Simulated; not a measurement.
LuSb:

```xyz
2
Lattice="0.0000 3.0393 3.0393 3.0393 0.0000 3.0393 3.0393 3.0393 0.0000" Properties=species:S:1:pos:R:3 pbc="T T T"
Lu    0.0000    0.0000    0.0000
Sb    3.0393    3.0393    3.0393
```

The cell is a database's computed one.

```yaml
Program: an electronic-structure code
Task: relaxation of cell and atoms
Functional: PBEsol
Potentials_or_basis: all-electron LAPW, scalar-relativistic
Basis_error_allowed: 0.001 eV/atom
k_mesh: 8 × 8 × 8
Occupations: fermi-dirac, width 0.05 eV
Spin: no spin polarisation
```

At the start: volume 28.08 Å³/atom.

Q: How do energy, volume and symmetry change on relaxing?

A: Over 5 steps the energy falls by 8.7 meV/atom and the volume is 26.99 Å³/atom (-3.9 %); space group Fm-3m (No. 225, to 0.05 Å).

The path:
| step | energy change (eV) | largest force (eV/Å) | volume (Å³) |
| --- | --- | --- | --- |
| 1 | 0.0000 | 0.0000 | 56.15 |
| 2 | -0.0063 | 0.0000 | 52.33 |
| 3 | -0.0174 | 0.0000 | 54.07 |
| 4 | -0.0174 | 0.0000 | 53.98 |
| 5 | -0.0174 | 0.0000 | 53.98 |

Final structure:
```cif
data_structure
_symmetry_space_group_name_H-M 'P 1'
_symmetry_Int_Tables_number 1
_cell_length_a 4.2420
_cell_length_b 4.2420
_cell_length_c 4.2420
_cell_angle_alpha 60.000
_cell_angle_beta 60.000
_cell_angle_gamma 60.000
_cell_volume 53.98
loop_
_atom_site_label
_atom_site_type_symbol
_atom_site_fract_x
_atom_site_fract_y
_atom_site_fract_z
_atom_site_occupancy
Lu1 Lu 0.00000 0.00000 0.00000 1
Sb1 Sb 0.50000 0.50000 0.50000 1
```

Time and hardware: the PBEsol cell relaxation behind this (2 atoms in its input) needed 38 s of wall time on one thread of Arm Neoverse V1, with a peak memory of 0.34 GiB. The command was `dft run input.yaml --threads 1 --pin off --max-ram 3072MiB --backend cpu --events-out ev --progress --plain --runs-dir out`. The host was shared, and the program was a development build.
